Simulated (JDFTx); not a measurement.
# TiPd under changes of volume

One of the cells (16.079 Å³/atom); the others are scaled copies at fixed shape and fractional positions:

```
Pd Ti
1.0
     3.18000    0.00000    0.00000
     0.00000    3.18000    0.00000
     0.00000    0.00000    3.18000
Pd Ti
1 1
Direct
  0.00000 0.00000 0.00000
  0.50000 0.50000 0.50000
```

* Program: JDFTx 1.7.0 (patched build)
* Functional: PBE
* Potentials or basis: PseudoDojo-SR-PBE-0.5-standard with smoothed tails
* Cutoff: 1143 eV
* Density cutoff: 9143 eV
* k mesh: 8 × 8 × 8
* Occupations: fermi-dirac, width 0.05 eV
* Spin: no spin polarisation

| volume (Å³/atom) | energy over the lowest point (meV/atom) | pressure (GPa) |
| --- | --- | --- |
| 15.114 | 27.20 | 10.2 |
| 15.436 | ? | ? |
| 15.757 | 2.04 | 2.7 |
| 16.079 | 0.00 | -0.5 |
| 16.400 | 4.02 | -3.4 |
| 16.722 | 13.46 | -5.9 |
| 17.043 | 27.74 | -8.2 |

Question: What does the run at 15.436 Å³/atom give?

Answer: Energy over the lowest point 10.84 meV/atom; pressure 6.2 GPa.

Worked out: A Birch-Murnaghan fit of order 3 (a polynomial in V^(-2/3)) to the other rows has its minimum at 16.02 Å³/atom with B0 = V·E''(V) = 153 GPa and B' = 4.5. It gives 10.82 meV/atom at 15.436 Å³/atom, against the run's 10.84, and -dE/dV = 6.2 GPa, against 6.2.

Energies are extrapolated to zero smearing.

Caveats: this set's palladium file may shift the pressure by some GPa.

Time and hardware: 7 timed runs behind this (PBE equation of state; inputs of 2 atoms) took 1.9 to 2.6 min of wall time each (median 2.1 min), on one thread of Arm Neoverse V1. Launch command: `jdftx -c 1 -i TiPd.in -o TiPd.out`. The hosts were shared, so the times are rough.
